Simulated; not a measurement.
## Does Na3YCl6 in R-3 form from NaCl and YCl3?

Plane-wave DFT with scalar-relativistic PAW potentials, cutoff 420 eV, Γ-centred meshes chosen by cell and gap, Gaussian smearing with energies taken to zero width. Every cell was relaxed (cell and atoms) in a run of its own, within the symmetry of its start. Functional: PBE+D3(BJ).

The ternary relaxed to R-3, 10 atoms in the computed cell, a = 6.980 Å, c = 18.544 Å; sites (symmetry × multiplicity) Na -3. × 3 + 3. × 6, Y -3. × 3, Cl 1 × 18.

Total energies hold large constants for each element; a whole number of eV per atom of each element is taken off below, which cancels in a balanced reaction.

| compound | lowest structure computed | structures tried | V (Å³/atom) | gap on mesh (eV) | E (eV per formula unit, common shift removed) |
| --- | --- | --- | --- | --- | --- |
| Na3YCl6 | R-3 | 1 | 26.08 | 5.34 | -26.0333 |
| NaCl | Fm-3m | 1 | 21.67 | 5.24 | -4.9850 |
| YCl3 | C2/m | 1 | 30.26 | 4.56 | -11.1300 |

Question: Balance the reaction and work out its energy at 0 K.

Answer: The balance is 3 NaCl + YCl3 → Na3YCl6. ΔE = 0.052 eV per formula unit, 5.2 meV/atom, and the volume changes by 3.9 %. This form of the ternary lies above these binaries, so at 0 K it is at best metastable, by at least this much: a few tens of meV per atom are within reach of entropy at synthesis temperatures (k_BT is 86 meV at 1000 K), though mixing entropy favours a disordered solid solution, not this ordered cell. A lower form of a binary that wasn't tried would raise the value, and a lower form of the ternary would lower it.

Cost: 3 timed runs behind this (PBE+D3(BJ) cell relaxation; inputs of 2 to 10 atoms) needed 1.4 to 85 s of wall time each, on 1 to 4 threads of Arm Neoverse V1 or Arm Neoverse V2 (where recorded). Some hosts were shared with other jobs. The program was a development build.
